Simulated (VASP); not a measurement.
Runs of VASP 6.6.1 on GaAs. Symmetry: P6_3mc, No. 186, hexagonal system. Conventional cell: a = 3.994 Å, b = 3.994 Å, c = 6.586 Å, α = 90.00°, β = 90.00°, γ = 120.00°. Ga (site symmetry 3m) is surrounded by 4 As at 2.45 to 2.46 Å. Around As (site symmetry 3m) lie 4 Ga at 2.45 to 2.46 Å. Measurements of this composition are mostly on another form, of space group No. 216.

| task | level | potentials or basis | cell | k mesh | cutoff (eV) | mesh quality | gap on the mesh (eV) | pressure (GPa) | relaxed volume (Å³/atom) |
| --- | --- | --- | --- | --- | --- | --- | --- | --- | --- |
| relaxation of cell and atoms | LDA | VASP PAW LDA potentials, release 64 (Ga_d, As) | relaxed | 12 × 12 × 6 | 600 | not flagged | (c) | 0.0 | 22.06 |
| single point | PBEsol | VASP PAW PBE potentials, release 64 (Ga_d, As) | as given | 12 × 12 × 6 | 520 | not flagged | 0.41 | -0.2 | - |
| relaxation of cell and atoms | RPBE | VASP PAW PBE potentials, release 64 (Ga_d, As) | relaxed | 12 × 12 × 6 | 600 | not flagged | 0.07 | 0.0 | 24.49 |
| relaxation of cell and atoms | PBEsol | VASP PAW PBE potentials, release 64 (Ga_d, As) | relaxed | 6 × 6 × 2 | 600 | coarse | 0.45 | 0.0 | (b) |
| relaxation of cell and atoms | PBEsol | VASP PAW PBE potentials, release 64 (Ga, As) | relaxed | 12 × 12 × 6 | 580 | not flagged | 0.41 | 0.0 | 22.93 |
| relaxation of cell and atoms | PBEsol | VASP PAW PBE potentials, release 64 (Ga_d, As) | relaxed | 12 × 12 × 6 | 600 | not flagged | 0.43 | 0.0 | (a) |

Alike in all rows: no spin polarisation; smearing gaussian 0.1 eV.

**Question.** Fill in the values left out.

**Answer.** (a) 22.69; (b) 22.66; (c) 0.51.

Caveats: some runs use coarse meshes; the PAW data sets were made with another functional, which shifts forces and pressure a little (some runs).

A k mesh can miss the band edges, and the runs leave out spin-orbit coupling on As, Ga.

The runs don't all hold the same shells in valence.

Runs at the PBE level aren't shown here.

Wall times with 4 atoms in the input: PBEsol single point, 69 s; PBEsol cell relaxation (3 runs), 58 s to 2.3 min each; LDA cell relaxation, 3.6 min; RPBE cell relaxation, 5.5 min. They ran on one MPI rank of Intel Xeon 6975P-C (Granite Rapids). Launch command: `mpirun -np 1 vasp_std > vasp.out`. The times give a sense of scale, and aren't a controlled comparison. The hosts were shared with other jobs, which can slow a run.
